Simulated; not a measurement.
# ScPd₃: pressure against volume

ScPd₃, Pm-3m, a = 3.943 Å. The structure is a COD entry; whether it is the stable form wasn't checked. The program: PBEsol, PAW, 420 eV, Γ-centred 10×10×10 mesh on 4 atoms, Gaussian smearing 0.10 eV; no spin polarisation. Symmetry fixes shape and atoms, so the cell is only scaled; pressure is positive in compression.

```tsv
V (Å³/atom)	P (GPa)
13.485	?
13.945	20.03
14.405	12.15
14.865	5.54
15.324	0.01
15.784	-4.61
16.244	-8.47
16.857	-12.66
```

Q: Take V0 = 15.324 Å³/atom, count pressures from its P0 = 0.01 GPa, fit the third-order Birch–Murnaghan form to the other rows, and predict the missing pressure.

A: With the Eulerian strain f = ½[(V0/V)^(2/3) − 1] and y = (P − P0)/[3f(1 + 2f)^(5/2)], the form is the line y = B0 + 1.5 B0 (B0′ − 4) f. Rows (f, y): 0.03244, 175.8; 0.02105, 173.4; 0.01024, 171.1; -0.00976, 165.8; -0.01906, 163.4; -0.03079, 160.8. Means f = 0.0006867, y = 168.38; Σ(Δf)² = 0.003004, ΣΔfΔy = 0.7277; the slope is their ratio. y = 168.2 + 242.2 f GPa, so B0 = 168.2 GPa and B0′ = 4 + 2 × (242.2)/(3 × 168.2) = 4.96. At V = 13.485, f = 0.04448, y = 178.97 and P = 29.56 GPa. The run gave 29.45 GPa, so the fit is 0.11 GPa too high, a small miss on the scale of the series.

Wall time of the runs with 4 atoms in the input, where recorded: PBEsol single point (7 runs), 5.9 to 7.4 s each; PBEsol cell relaxation, 41 s. They ran on one thread of Arm Neoverse V1. Each time covers all that its run computed. The hosts were shared, and the program was a development build.
